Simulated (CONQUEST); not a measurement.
Crystal: Te2Mo.

```xyz
12
Lattice="3.5182 0.0000 0.0000 0.0000 6.0937 0.0000 0.0000 0.0000 13.9736" Properties=species:S:1:pos:R:3 pbc="T T T"
Te    0.0000    2.0312    8.6776
Te    1.7591    5.0781    8.6776
Te    0.0000    4.0625    1.6908
Te    1.7591    1.0156    1.6908
Te    0.0000    2.0312   12.2828
Te    1.7591    5.0781   12.2828
Te    0.0000    4.0625    5.2960
Te    1.7591    1.0156    5.2960
Mo    0.0000    2.0312    3.4934
Mo    1.7591    5.0781    3.4934
Mo    0.0000    4.0625   10.4802
Mo    1.7591    1.0156   10.4802
```

| Property | Result |
| --- | --- |
| Program | CONQUEST 1.3 |
| Task | single point |
| Functional | PBEsol |
| Potentials or basis | PseudoDojo NC PBEsol, DZP, grid cutoff 120 Ha |
| k mesh | 8 × 5 × 2 |
| Occupations | fermi-dirac, width 0.05 eV |
| Spin | no spin polarisation |

On this cell: pressure 1.7 GPa; largest force 0.321 eV/Å; band gap on the k mesh 0.69 eV.

The same run follows on a disturbed copy (atoms moved at random, drawn with an rms of 0.05 Å):

```xyz
12
Lattice="3.5182 0.0000 0.0000 0.0000 6.0937 0.0000 0.0000 0.0000 13.9736" Properties=species:S:1:pos:R:3 pbc="T T T"
Te    0.0314    2.0786    8.6719
Te    1.7905    5.1254    8.6719
Te    0.0082    4.0603    1.6750
Te    1.7673    1.0134    1.6750
Te    0.0124    2.0590   12.2431
Te    1.7715    5.1058   12.2431
Te    0.0089    4.0975    5.2675
Te    1.7680    1.0506    5.2675
Mo    1.7318    5.0359    3.5089
Mo    3.4909    1.9891    3.5089
Mo    1.7484    0.9734   10.4456
Mo    3.5075    4.0202   10.4456
```

Problem. What changes?

Solution. The energy moves by +22.4 meV/atom; pressure 2.7 GPa; largest force 1.385 eV/Å; band gap on the k mesh 0.66 eV.

Forces in eV/Å, atoms in the order of the input:
```
Te  -0.298 -0.718 -0.827
Te  -0.298 -0.718 -0.827
Te  -0.244 -0.287 -0.042
Te  -0.244 -0.287 -0.042
Te  -0.173 -0.536  0.483
Te  -0.173 -0.536  0.483
Te  -0.314 -0.584  0.933
Te  -0.314 -0.584  0.933
Mo   0.572  0.872 -0.912
Mo   0.572  0.872 -0.912
Mo   0.471  1.253  0.341
Mo   0.471  1.253  0.341
```

Stress tensor (GPa, compression positive):
```
 1.88  0.02  0.09
 0.02  2.24 -0.21
 0.09 -0.21  3.85
```

Caveats: the box holds several primitive cells, so bands are folded and the points are those of the box's own zone; spin-orbit coupling is left out, which moves the levels of the heavy elements; an odd mesh through Γ misses points on the zone boundary, where band edges often lie; the basis of atomic orbitals isn't converged, which shifts pressures, moduli and gaps; this functional lacks dispersion, which binds the layers, so the pressure and a relaxed spacing across them are unreliable (some runs).

Timing: of two timed runs behind this (PBEsol single point), the shorter needed 5.4 min of wall time and the longer 5.7 min, on one thread of Intel Xeon Platinum 8488C (Sapphire Rapids). Launch command: `OMP_NUM_THREADS=1 Conquest`. The hosts were shared with other jobs.
